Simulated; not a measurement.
**How much do the gradients of VO2F depend on the method?**

Cell: a Materials Project structure (computed, not necessarily an observed phase).

```yaml
crystal:
  lattice:
    - [5.16247, 0.00000, 0.00000]
    - [2.51129, 4.59942, 0.00000]
    - [2.27767, 1.27203, 8.71154]
  atoms:
    - { symbol: V, position: [0.01561, 0.04032, 0.99224] }
    - { symbol: V, position: [0.74725, 0.81005, 0.73946] }
    - { symbol: V, position: [0.45344, 0.55430, 0.49464] }
    - { symbol: V, position: [0.22042, 0.29593, 0.24319] }
    - { symbol: O, position: [0.80644, 0.93527, 0.87814] }
    - { symbol: O, position: [0.96012, 0.35442, 0.88202] }
    - { symbol: O, position: [0.45619, 0.85261, 0.38178] }
    - { symbol: O, position: [0.55486, 0.11177, 0.62717] }
    - { symbol: O, position: [0.05627, 0.60136, 0.12857] }
    - { symbol: O, position: [0.12380, 0.69349, 0.62422] }
    - { symbol: O, position: [0.19950, 0.03853, 0.12918] }
    - { symbol: O, position: [0.31291, 0.42965, 0.37343] }
    - { symbol: F, position: [0.70825, 0.52974, 0.62929] }
    - { symbol: F, position: [0.62966, 0.18310, 0.12709] }
    - { symbol: F, position: [0.87870, 0.28593, 0.37673] }
    - { symbol: F, position: [0.37658, 0.78353, 0.87285] }
```

Atom numbers follow the list; atoms alike are taken as one site, whose name carries the number of the first.

First run. The numbers come from a DFT calculation (PBE, plane waves and PAW, scalar-relativistic, 420 eV cutoff, Γ-centred 6×5×3 k-points, Fermi–Dirac smearing 0.02 eV).

```
site  atom  V_zz (10²¹ V/m²)     η
  V1     1              8.68  0.66
  V2     2             -5.67  0.82
  V3     3             -4.93  0.70
  V4     4              8.39  0.50
  O5     5             -4.89  0.31
  O6     6              2.94  0.99
  O7     7              1.24  0.82
  O8     8             -3.08  0.56
  O9     9              2.52  0.93
 O10    10             -4.30  0.89
 O11    11             -5.96  0.05
 O12    12             -5.32  0.39
 F13    13             11.85  0.23
 F15    15             12.47  0.19
```

Second run. The same atoms and settings, except that the functional is r2SCAN and the cutoff is 500 eV.

Q: Given the first result, estimate the second.

A: 

| site | atom | V_zz | η | change of V_zz |
| --- | --- | --- | --- | --- |
| V1 | 1 | 8.27 | 0.70 | -0.41 |
| V2 | 2 | -5.47 | 0.79 | +0.20 |
| V3 | 3 | -4.72 | 0.72 | +0.21 |
| V4 | 4 | 8.04 | 0.54 | -0.35 |
| O5 | 5 | -5.16 | 0.30 | -0.27 |
| O6 | 6 | -3.29 | 0.83 | – |
| O7 | 7 | 1.24 | 0.97 | 0.00 |
| O8 | 8 | -3.36 | 0.39 | -0.28 |
| O9 | 9 | -2.78 | 0.83 | – |
| O10 | 10 | -4.57 | 0.97 | -0.27 |
| O11 | 11 | -6.25 | 0.04 | -0.29 |
| O12 | 12 | -5.65 | 0.45 | -0.33 |
| F13 | 13 | 11.94 | 0.24 | +0.09 |
| F15 | 15 | 12.67 | 0.19 | +0.20 |

The largest change of V_zz along a kept axis is on V1, from 8.68 to 8.27. In per cent, |V_zz| changes by -5 to -4 on V, 0 to +9 on O, +1 to +2 on F (all sites that start above 0.5, bar those whose gradient vanishes or changes sign or whose main axis turns by over 40°). Where |V_zz| stays above 0.1 and the axes keep their order, η moves most on O8, from 0.56 to 0.39. On O6, O9 the largest principal value lies along another axis in the second run, so the two V_zz can't be compared directly. The table leaves out 2 of the 16 sites, with |V_zz| up to 15.21; their tensors move by 0.18 at most along any direction. The statements above cover all sites.

For the first run: At this cell the principal stresses reach 6 GPa in size with PBE, which can matter for small gradients. The largest force is 1.4 eV/Å, so the atoms aren't at the calculated equilibrium and relaxing them would move these values.
For the second run: At this cell the r2SCAN pressure is -10 GPa, so with r2SCAN the cell would shrink if it were relaxed. The entry's cell may itself be off. The largest force is 1.9 eV/Å, so the atoms aren't at the calculated equilibrium and relaxing them would move these values.

Of two timed runs behind this (inputs of 16 atoms), the shorter took 1.9 min of wall time and the longer 3.6 min, on one thread of Arm Neoverse V2. Launch command: `dft run input.yaml --threads 1 --pin off --max-ram 2560MiB --backend cpu --events-out ev --progress --plain --runs-dir out`. The hosts were shared with other jobs. The program was a development build.
